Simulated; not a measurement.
Deforming BeSe

```
Be Se
1.0
     0.00000    2.53500    2.53500
     2.53500    0.00000    2.53500
     2.53500    2.53500    0.00000
Be Se
1 1
Direct
  0.00000 0.00000 0.00000
  0.75000 0.75000 0.75000
```

Atoms are numbered in the order listed.

The cell is COD entry 9008837, as deposited and not checked against the literature; nothing was relaxed. It differs from other determinations.

These are results of DFT, PBEsol, all-electron PAW with datasets made for the crystal, scalar-relativistic, not measurements.

Sampling and basis: a Γ-centred 10×10×10 k mesh, Fermi–Dirac smearing of 0.03 eV, cutoff 220 eV (chosen by the program for this cell), no spin polarisation.

The unchanged cell is at 2.92 GPa.

Semilocal functionals give too small gaps.

x, y and z are the Cartesian axes of the cell as listed; fractional coordinates follow a strain, and an engineering shear is twice the off-diagonal strain component.

Vzz stands for the principal value of largest size of the field-gradient tensor, whatever its axis.

Problem. One change gave: energy change +1 meV/atom; stress change (xx, yy, zz, yz, xz, xy) 0.04, 0.04, 0.04, 0.92, 0.92, 0.92 GPa, compression positive; change of the force on Be1 (0.061, 0.061, 0.061) eV/Å; Vzz in 10²¹ V/m²: Be1 0 → -0.04 (η = 0.00), Se2 0 → -0.98 (η = 0.00); gap on the k mesh 2.39 → 2.34 eV. Which change was it?
A. equal xy, yz and zx engineering shear strains of +2 %
B. equal xy, yz and zx engineering shear strains of -1 %
C. equal xy, yz and zx engineering shear strains of -2 %
D. equal xy, yz and zx engineering shear strains of +1 %
E. equal xy, yz and zx engineering shear strains of -3 %
F. equal xy, yz and zx engineering shear strains of +3 %

Solution. B. For equal xy, yz and zx engineering shear strains of -3 %: energy change +13 meV/atom; stress change (xx, yy, zz, yz, xz, xy) 0.34, 0.34, 0.34, 2.88, 2.88, 2.88 GPa, compression positive; change of the force on Be1 (0.208, 0.208, 0.208) eV/Å; Vzz in 10²¹ V/m²: Be1 0 → -0.11 (η = 0.00), Se2 0 → -3.01 (η = 0.00); gap on the k mesh 2.39 → 2.26 eV. For equal xy, yz and zx engineering shear strains of +2 %: energy change +5 meV/atom; stress change (xx, yy, zz, yz, xz, xy) 0.14, 0.14, 0.14, -1.74, -1.74, -1.74 GPa, compression positive; change of the force on Be1 (-0.100, -0.100, -0.100) eV/Å; Vzz in 10²¹ V/m²: Be1 0 → 0.08 (η = 0.00), Se2 0 → 1.90 (η = 0.00); gap on the k mesh 2.39 → 2.33 eV. For equal xy, yz and zx engineering shear strains of -2 %: energy change +6 meV/atom; stress change (xx, yy, zz, yz, xz, xy) 0.15, 0.15, 0.15, 1.88, 1.88, 1.88 GPa, compression positive; change of the force on Be1 (0.130, 0.130, 0.130) eV/Å; Vzz in 10²¹ V/m²: Be1 0 → -0.08 (η = 0.00), Se2 0 → -1.98 (η = 0.00); gap on the k mesh 2.39 → 2.30 eV. For equal xy, yz and zx engineering shear strains of +1 %: energy change +1 meV/atom; stress change (xx, yy, zz, yz, xz, xy) 0.04, 0.04, 0.04, -0.88, -0.88, -0.88 GPa, compression positive; change of the force on Be1 (-0.054, -0.054, -0.054) eV/Å; Vzz in 10²¹ V/m²: Be1 0 → 0.04 (η = 0.00), Se2 0 → 0.96 (η = 0.00); gap on the k mesh 2.39 → 2.36 eV. For equal xy, yz and zx engineering shear strains of +3 %: energy change +12 meV/atom; stress change (xx, yy, zz, yz, xz, xy) 0.31, 0.31, 0.31, -2.56, -2.56, -2.56 GPa, compression positive; change of the force on Be1 (-0.141, -0.141, -0.141) eV/Å; Vzz in 10²¹ V/m²: Be1 0 → 0.11 (η = 0.00), Se2 0 → 2.83 (η = 0.00); gap on the k mesh 2.39 → 2.29 eV.

Cost: 7 timed runs behind this (inputs of 2 atoms) needed 7.3 to 9.2 s of wall time each (median 8.2 s), on one thread of Arm Neoverse V1 or Arm Neoverse V2. Launch command: `dft run input.yaml --threads 1 --pin off --max-ram 3072MiB --backend cpu --events-out ev --progress --plain --runs-dir out`. The hosts were shared, so the times are rough. The program was a development build.
